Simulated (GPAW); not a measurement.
Wanted: an ASE script for a GPAW 26.7.0 run.

```yaml
Task: band structure
Functional: PBEsol
Potentials_or_basis: PAW data sets generated in the run's folder for this functional
Cutoff: 600 eV
Basis: pw
k_mesh: 7 × 7 × 7
Occupations: fermi-dirac, width 0.05 eV
Spin: spin-orbit coupling, no magnetisation
Maxiter: 150
Band_path: GXMGRX,MR
Band_points: 100
spin_axis_theta_degrees: 0
spin_axis_phi_degrees: 0
Soc_after_scf: second variation
```

The system is IrPt3.

```xyz
4
Lattice="3.9513 0.0000 0.0000 0.0000 3.9513 0.0000 0.0000 0.0000 3.9513" Properties=species:S:1:pos:R:3 pbc="T T T"
Pt    1.9756    1.9756    0.0000
Pt    1.9756    0.0000    1.9756
Pt    0.0000    1.9756    1.9756
Ir    0.0000    0.0000    0.0000
```

The cell comes from a database or a generator and needn't be the stable form of this composition.

These files were run (other wordings do the same):

run.py

```python
import numpy as np
from ase import Atoms
from ase.dft.bandgap import bandgap
from ase.io import write
from ase.units import GPa
from gpaw import GPAW, PW, setup_paths
from gpaw.spinorbit import soc_eigenstates

setup_paths.insert(0, '.')

atoms = Atoms(['Pt', 'Pt', 'Pt', 'Ir'],
              cell=[[3.951253, 0.0, 0.0],
                    [0.0, 3.951253, 0.0],
                    [0.0, 0.0, 3.951253]],
              scaled_positions=[[0.5, 0.5, 0.0],
                                [0.5, 0.0, 0.5],
                                [0.0, 0.5, 0.5],
                                [0.0, 0.0, 0.0]],
              pbc=True)

calc = GPAW(mode=PW(600),
            xc='PBEsol',
            kpts={'size': (7, 7, 7), 'gamma': True},
            occupations={'name': 'fermi-dirac', 'width': 0.05},
            nbands=54,
            convergence={'density': 1e-05, 'energy': 1e-05},
            maxiter=150,
            txt='gpaw.txt')
atoms.calc = calc
energy = atoms.get_potential_energy()
forces = atoms.get_forces()
stress = atoms.get_stress()
calc.write('gs.gpw')
write('result.traj', atoms)
print(f'Energy: {energy:.6f} eV')
print('Forces (eV/A):')
print(forces.round(4))
print('Stress (GPa):', (stress / GPa).round(3))
print('Fermi level:', round(calc.get_fermi_level(), 4), 'eV')
print(f'Gap: {bandgap(calc)[0]:.4f} eV, direct: {bandgap(calc, direct=True)[0]:.4f} eV')

path = atoms.cell.bandpath('GXMGRX,MR', npoints=100, eps=1e-4)
bs_calc = calc.fixed_density(kpts=path, symmetry='off', nbands=74,
                             convergence={'bands': 'CBM+6.0', 'eigenstates': 1e-6}, txt='bands.txt')
bs = bs_calc.band_structure()
bs.write('bs.json')
print(f'Gap on the path: {bandgap(bs_calc)[0]:.4f} eV')

soc = soc_eigenstates(bs_calc, theta=0, phi=0)
np.savetxt('soc_bands.dat', soc.eigenvalues(), fmt='%.4f')
mesh = soc_eigenstates('gs.gpw', theta=0, phi=0)
np.savetxt('soc_mesh.dat', mesh.eigenvalues(), fmt='%.4f')
print('Fermi level with spin-orbit coupling:', round(mesh.fermi_level, 4), 'eV')
```

Potentials or basis: PAW data sets generated in the run's folder for this functional, pw.

Command:

```sh
$ gpaw-setup -f PBEsol Ir Pt
$ OMP_NUM_THREADS=1 python run.py
```

It gave:

| Property | Result |
| --- | --- |
| Pressure | -11.9 GPa |
| Band gap along the path | none (metal or under the smearing width) |

Caveat: spin-orbit coupling was added after a scalar SCF, so levels and gaps hold it while energy, forces, pressure and moments don't; this program's spin-orbit splittings come out too wide for heavy elements.

Run time: 6.4 min on 1 thread of Arm Neoverse N1 (shared host), peak memory 0.74 GiB.
